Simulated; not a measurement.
Input and command of a calculation (plane waves; scalar-relativistic PAW potentials unless the input names others):

```yaml
crystal:
  lattice:
    - [3.9285104608, 0.0, 0.0]
    - [0.0, 3.9285104608, 0.0]
    - [0.0, 0.0, 8.9882860473]
  atoms:
    - { symbol: Cu, position: [0.0, 0.0, 0.5] }
    - { symbol: Cu, position: [0.5, 0.5, 0.5] }
    - { symbol: Bi, position: [0.0, 0.5, 0.8590153522] }
    - { symbol: Bi, position: [0.5, 0.0, 0.1409846478] }
    - { symbol: Se, position: [0.5, 0.0, 0.6762956153] }
    - { symbol: Se, position: [0.0, 0.5, 0.3237043847] }
    - { symbol: O, position: [0.5, 0.5, 0.0] }
    - { symbol: O, position: [0.0, 0.0, 0.0] }
kpoints:
  mp_grid: { grid: [10, 10, 4], shift: [0.5, 0.5, 0.5] }
hamiltonian:
  xc: revpbe
  hubbard: { sites: [{ species: Cu, l: d, u_eff: 4.0 }] }
scf:
  occupations: { method: gaussian, width: 0.02 }
  algorithm: density_mixing
output:
  forces: true
  eigenvalues: true
  stress: true
```

```bash
dft run input.yaml --threads 2 --pin off --max-ram 5120MiB --backend cpu --events-out ev --progress --plain --runs-dir out
```

Abridged log:
```
Basis set: ecut = 420 eV, 2727 PW (Γ), exchange–correlation on 54×54×128 points (8 copies of the dense FFT grid, shifted against one another)
Bands: 68, of which v1, the nominal top of the filled ones, is band 56 counted from 1 (55 counted from 0)
Symmetry: 16 space group operations
k-points: 30 of 400
SCF iter   1: F=—  HF=-50161.731741 eV  |F-HF|=—  |Δ(HF+E_count)|=         —  Δρ=7.93e-2  dr2=3.25e1  ethr=3.10e-3  ⟨swp⟩=6.0  Hψ=7237  notcnv=0  defer=5
SCF iter   2: F=—  HF=-50157.741137 eV  |F-HF|=—  |Δ(HF+E_count)|=    3.99e0  Δρ=6.78e-2  dr2=4.39e0  ethr=3.10e-3  ⟨swp⟩=3.3  Hψ=5020  notcnv=0  defer=162
SCF iter   3: F=—  HF=-50156.811740 eV  |F-HF|=—  |Δ(HF+E_count)|=   9.29e-1  Δρ=2.18e-2  dr2=1.34e0  ethr=3.10e-3  ⟨swp⟩=2.1  Hψ=4147  notcnv=0  defer=162
SCF iter   4: F=—  HF=-50156.661208 eV  |F-HF|=—  |Δ(HF+E_count)|=   1.51e-1  Δρ=1.68e-2  dr2=2.83e-1  ethr=1.20e-3  ⟨swp⟩=2.2  Hψ=3036  notcnv=0  defer=158
SCF iter   5: F=—  HF=-50156.632731 eV  |F-HF|=—  |Δ(HF+E_count)|=   2.85e-2  Δρ=7.07e-3  dr2=4.51e-2  ethr=2.53e-4  ⟨swp⟩=2.4  Hψ=2740  notcnv=0  defer=158
SCF iter   6: F=—  HF=-50156.642364 eV  |F-HF|=—  |Δ(HF+E_count)|=   9.63e-3  Δρ=1.40e-3  dr2=6.03e-3  ethr=4.03e-5  ⟨swp⟩=2.5  Hψ=3377  notcnv=0  defer=164
SCF iter   7: F=—  HF=-50156.642287 eV  |F-HF|=—  |Δ(HF+E_count)|=   7.65e-5  Δρ=6.66e-4  dr2=4.99e-4  ethr=5.38e-6  ⟨swp⟩=2.0  Hψ=2853  notcnv=0  defer=164
SCF iter   8: F=—  HF=-50156.642646 eV  |F-HF|=—  |Δ(HF+E_count)|=   3.58e-4  Δρ=4.10e-4  dr2=1.80e-4  ethr=4.46e-7  ⟨swp⟩=2.0  Hψ=3316  notcnv=0  defer=164
SCF iter   9: F=—  HF=-50156.642721 eV  |F-HF|=—  |Δ(HF+E_count)|=   7.57e-5  Δρ=9.00e-5  dr2=1.51e-5  ethr=1.61e-7  ⟨swp⟩=2.0  Hψ=3316  notcnv=0  defer=164
SCF iter  10: F=—  HF=-50156.642733 eV  |F-HF|=—  |Δ(HF+E_count)|=   1.17e-5  Δρ=3.84e-5  dr2=1.76e-6  ethr=1.35e-8  ⟨swp⟩=2.0  Hψ=3352  notcnv=0  defer=164
SCF iter  11: F=—  HF=-50156.642734 eV  |F-HF|=—  |Δ(HF+E_count)|=   1.03e-6  Δρ=9.23e-6  dr2=1.23e-7  ethr=1.57e-9  ⟨swp⟩=2.0  Hψ=2614  notcnv=0  defer=164
SCF iter  12: F=—  HF=-50156.642734 eV  |F-HF|=—  |Δ(HF+E_count)|=   1.83e-7  Δρ=1.90e-5  dr2=4.29e-7  ethr=8.93e-11  ⟨swp⟩=12.2  Hψ=10804  notcnv=0
SCF iter  13: F=-50156.642734 eV  HF=-50156.642734 eV  |F-HF|=1.64e-8  |Δ(HF+E_count)|=   8.16e-8  Δρ=3.92e-6  dr2=2.04e-8  ethr=8.93e-11  ⟨swp⟩=3.1  Hψ=7573  notcnv=0
SCF 1 converged in 13 iterations: F = -50156.642734 eV  dr2 = 2.04e-8
SCF converged after 13 iterations
Free energy (F): -50156.642734 eV
Harris-Foulkes:  -50156.642734 eV  (|F-HF|=1.64e-8)
Internal energy: -50156.642734 eV  (E = F + TS)
E sigma→0 (E₀):  -50156.642734 eV
Fermi energy:    12.472003 eV
--- Forces (eV/Å), atoms counted from 1 ---
  atom   1  Cu     0.00000000     0.00000000     0.00000000
  atom   2  Cu     0.00000000     0.00000000     0.00000000
  atom   3  Bi     0.00000000     0.00000000    -0.09741748
  atom   4  Bi     0.00000000     0.00000000     0.09741748
  atom   5  Se     0.00000000     0.00000000     0.08687980
  atom   6  Se     0.00000000     0.00000000    -0.08687980
  atom   7  O      0.00000000     0.00000000     0.00000000
  atom   8  O      0.00000000     0.00000000     0.00000000
--- Stress (GPa, compression-positive) ---
        4.549575       0.000000       0.000000
        0.000000       4.549575       0.000000
        0.000000       0.000000       4.481008
  P = ⅓ Tr σ = 4.5267 GPa (45.267 kbar)
Occupation matrices written to <dir>
```

Apart from outputs, empty bands and the relaxation, which only the reference makes, the input differs from a reference run on usual settings in hamiltonian.xc: "pbe" → "revpbe"; scf.algorithm: not typed → "density_mixing"; kpoints.mp_grid.shift: not typed → [0.5, 0.5, 0.5]; basis.ecutwfc: 420 → not typed. The reference, at the same geometry, ended its own course with pressure 2.46 GPa, largest force 0.005 eV/Å, gap on the mesh 0.77 eV. This run converged in 13 SCF iterations with a total energy on another zero, pressure 4.53 GPa, largest force 0.097 eV/Å, gap on the mesh 1.05 eV.

Time: 6.5 s on 2 threads of AMD EPYC 9R45 96-Core Processor (Zen 5) (shared host), peak memory 0.8 GiB.